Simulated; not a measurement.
**CrAgO₂**

Method: PBE+U (U_eff = 3.7 eV on Cr 3d), scalar-relativistic; collinear spin; PAW, 420 eV, Γ-centred 10×10×10 mesh, 0.05 eV Gaussian smearing. The datasets are the program's generated set soft_2.

```yaml
crystal:
  lattice:
    - [1.52568, 0.88085, 6.19979]
    - [-1.52568, 0.88085, 6.19979]
    - [0.00000, -1.76170, 6.19979]
  atoms:
    - { symbol: Cr, position: [0.50000, 0.50000, 0.50000] }
    - { symbol: Ag, position: [0.00000, 0.00000, 0.00000] }
    - { symbol: O, position: [0.11335, 0.11335, 0.11335] }
    - { symbol: O, position: [0.88665, 0.88665, 0.88665] }
```

The chain of runs began from a cell as deposited in COD, expanded in volume.

Magnetic state: ferromagnetic, site spin moments Cr 2.53; O -0.05 μB.

Cell and atoms are those of this level's equilibrium.

The cell has space group R-3m (read at 0.01 Å). In it the stress is 0.00, 0.00, 0.12, 0.00, 0.00, 0.00 GPa, so the shape isn't fully relaxed, and the largest force component 0.009 eV/Å. Each change below starts from this cell, without further relaxation. Stress is in GPa, positive in compression, in the order xx, yy, zz, yz, xz, xy; energies are counted from the cell above.

Question: One atom was moved along a Cartesian axis, and these forces appeared. Which atom, and about how far?
```tsv
atom	Fx (eV/Å)	Fy	Fz
Cr1	0.157	-0.004	0.005
Ag2	0.020	0.000	0.001
O3	-0.199	0.004	-0.015
O4	0.022	0.000	0.009
```

Answer: Atom 3 (O) is moved by 0.02 Å along x; the energy changes by 2.0 meV per cell.

Question: What stress follows from an engineering strain of -2 % in yy, atoms carried along?

Answer: 1.62, 5.54, 1.87, 0.69, 0.00, 0.00 GPa; the energy changes by 16.8 meV per cell. The gap on the mesh goes from 1.66 eV to 1.57 eV. Spin moments: Cr 2.49 μB.
| atom | Fx (eV/Å) | Fy | Fz |
| --- | --- | --- | --- |
| Cr1 | 0.000 | 0.000 | 0.000 |
| Ag2 | 0.000 | 0.000 | 0.000 |
| O3 | 0.000 | -0.108 | -0.179 |
| O4 | 0.000 | 0.108 | 0.179 |
The change of the stress over the strain gives a clamped-atom stiffness of about 277 GPa for this component, a secant value that lies under the elastic constant in tension and over it in compression, by several per cent for each per cent of strain.
In a harmonic crystal the energy would rise by V(½Cε² − σ₀ε), with σ₀ the stress of the unstrained cell, = 17.3 meV, which matches.

Question: All atoms and the cell are disturbed at random:
```xyz
4
Lattice="1.4500 0.8526 6.2122 -1.6788 0.8642 6.2668 -0.1044 -1.8026 6.2517" Properties=species:S:1:pos:R:3 pbc="T T T"
Cr   -0.1427   -0.0677    9.3597
Ag   -0.0559   -0.0152   -0.0589
O    -0.0977    0.1303    2.0881
O    -0.2035   -0.1761   16.7071
```
Give the energy change, the stress and the forces.

Answer: 443.1 meV per cell; stress -9.55, -1.63, 1.20, 7.95, -1.47, 0.95 GPa. The gap on the mesh goes from 1.66 eV to 1.34 eV. Spin moments: Cr 2.46; O -0.07 μB.
```
atom  Fx (eV/Å)      Fy      Fz
 Cr1     -0.013   0.947   0.692
 Ag2      0.008   0.150   1.796
  O3      0.199  -1.808   0.140
  O4     -0.195   0.711  -2.628
```

Open d and f shells can converge to several self-consistent states; this is the one that the run reached. Site moments are of spin, integrated over atomic spheres. The relaxed cell is 5 % larger in volume than the cell of this structure in the Crystallography Open Database (11.90 Å³/atom, 1975).

The responses reflect the delafossite's strongly directional bonding. When O moves in the plane, Cr takes up most of the reaction, 0.157 eV/Å against 0.020 on Ag, because the shift stretches and compresses Cr–O bonds but only bends the linear O–Ag–O unit. This doesn't make Ag–O weak: in the random distortion, where one Ag–O bond is shortened along the axis, Ag feels 1.796 eV/Å. In-plane compression likewise pushes O out of the Cr layer towards Ag, so letting the atoms relax would soften the clamped 277 GPa.

The Cr moment fits Cr³⁺ with a half-filled t₂g shell, some of its spin density lying outside the atomic sphere; the small oxygen moments point the opposite way. The gap's narrowing under compression probably comes from broader bands as in-plane overlap grows. The ferromagnetic alignment differs from the noncollinear antiferromagnetism known for this frustrated triangular lattice, which a collinear calculation in this one-Cr cell can't represent. The gap and elastic response therefore belong to the ferromagnetic state, and say nothing about the magnetic ground state.

Timing: 4 timed runs behind this (inputs of 4 atoms) took 27 to 89 s of wall time each, on 4 threads of Arm Neoverse V1. Launch command: `dft run input.yaml --threads 4 --pin off --max-ram 7168MiB --backend cpu --events-out ev --progress --plain --runs-dir out`. The hosts were shared, and the program was a development build.
